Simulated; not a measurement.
Calculated with an electronic-structure code: NaZnSb, relaxation

The input file (plane waves):

```yaml
crystal:
  lattice:
    - [4.439379, 0.0, 0.0]
    - [0.0, 4.439379, 0.0]
    - [0.0, 0.0, 7.488953]
  atoms:
    - { symbol: Zn, position: [0.75, 0.25, 0.5] }
    - { symbol: Zn, position: [0.25, 0.75, 0.5] }
    - { symbol: Na, position: [0.25, 0.25, 0.153] }
    - { symbol: Na, position: [0.75, 0.75, 0.847] }
    - { symbol: Sb, position: [0.25, 0.25, 0.721] }
    - { symbol: Sb, position: [0.75, 0.75, 0.279] }
  symmetry: { tolerance: 0.0003 }
kpoints:
  mp_grid: { grid: [8, 8, 5], shift: [0, 0, 0] }
magnetization:
  spin_polarized: false
scf:
  occupations: { method: fermi_dirac, width: 0.045 }
  lower_state_search: "off"
hamiltonian:
  pseudopotentials: { kind: paw }
  xc: pbe
basis:
  ecutwfc: 420
  fft_grid_basis: typed
relax:
  max_steps: 60
output:
  forces: true
  stress: true
  eigenvalues: true
  bader: true
  populations: true
  elf: true
  write_potential: true
  volumetric_format: npy
  dos:
    e_range: [-12, 8]
    de: 0.05
    projected: { site_lists: { Na: [Na], Sb: [Sb], Zn: [Zn] } }
checkpoint:
  read: saved_state
```

The command:

```bash
dft run input.yaml --threads 2 --pin off --max-ram 3584MiB --backend cpu --events-out ev --progress --plain --runs-dir out
```

Origin of the cell: a database entry, scaled a little.

The saved state is a converged single point of the same cell.

Steps:

```tsv
step	ΔF (meV/atom)	max force component (eV/Å)	SCF iterations	step was
1	0.0	0.161	6	accepted
2	-0.4	0.115	5	accepted
3	-0.7	0.021	5	accepted
4	-0.8	0.009	5	accepted
```

Step 1, with forces in eV/Å:

```xyz
6
Lattice="4.439 0.000 0.000 0.000 4.439 0.000 0.000 0.000 7.489" Properties=species:S:1:pos:R:3:forces:R:3 pbc="T T T" step=1
Zn    3.330    1.110    3.744    0.000    0.000    0.000
Zn    1.110    3.330    3.744    0.000    0.000    0.000
Na    1.110    1.110    1.146    0.000    0.000    0.030
Na    3.330    3.330    6.343    0.000    0.000   -0.030
Sb    1.110    1.110    5.400    0.000    0.000    0.161
Sb    3.330    3.330    2.089    0.000    0.000   -0.161
```

Step 2, with forces in eV/Å:

```xyz
6
Lattice="4.439 0.000 0.000 0.000 4.439 0.000 0.000 0.000 7.489" Properties=species:S:1:pos:R:3:forces:R:3 pbc="T T T" step=2
Zn    3.330    1.110    3.744    0.000    0.000    0.000
Zn    1.110    3.330    3.744    0.000    0.000    0.000
Na    1.110    1.110    1.156    0.000    0.000    0.041
Na    3.330    3.330    6.333    0.000    0.000   -0.041
Sb    1.110    1.110    5.438    0.000    0.000   -0.115
Sb    3.330    3.330    2.051    0.000    0.000    0.115
```

Step 3, with forces in eV/Å:

```xyz
6
Lattice="4.439 0.000 0.000 0.000 4.439 0.000 0.000 0.000 7.489" Properties=species:S:1:pos:R:3:forces:R:3 pbc="T T T" step=3
Zn    3.330    1.110    3.744    0.000    0.000    0.000
Zn    1.110    3.330    3.744    0.000    0.000    0.000
Na    1.110    1.110    1.161    0.000    0.000    0.021
Na    3.330    3.330    6.328    0.000    0.000   -0.021
Sb    1.110    1.110    5.423    0.000    0.000   -0.006
Sb    3.330    3.330    2.065    0.000    0.000    0.006
```

Step 4, with forces in eV/Å:

```xyz
6
Lattice="4.439 0.000 0.000 0.000 4.439 0.000 0.000 0.000 7.489" Properties=species:S:1:pos:R:3:forces:R:3 pbc="T T T" step=4
Zn    3.330    1.110    3.744    0.000    0.000    0.000
Zn    1.110    3.330    3.744    0.000    0.000    0.000
Na    1.110    1.110    1.169    0.000    0.000    0.009
Na    3.330    3.330    6.320    0.000    0.000   -0.009
Sb    1.110    1.110    5.423    0.000    0.000    0.003
Sb    3.330    3.330    2.066    0.000    0.000   -0.003
```

* Free energy lowered by: 0.8 meV/atom
* Final pressure: 0.53 GPa
* Relaxation steps listed: 4

Caveats: no spin-orbit coupling, though heavy elements are present; the SCF threshold is looser than advised for a stress; the relaxation held the start's symmetry, so the end may be a saddle point.

The run took 53 s on 2 threads of Arm Neoverse V2, on a shared host, peak memory 0.57 GiB, from a saved density.
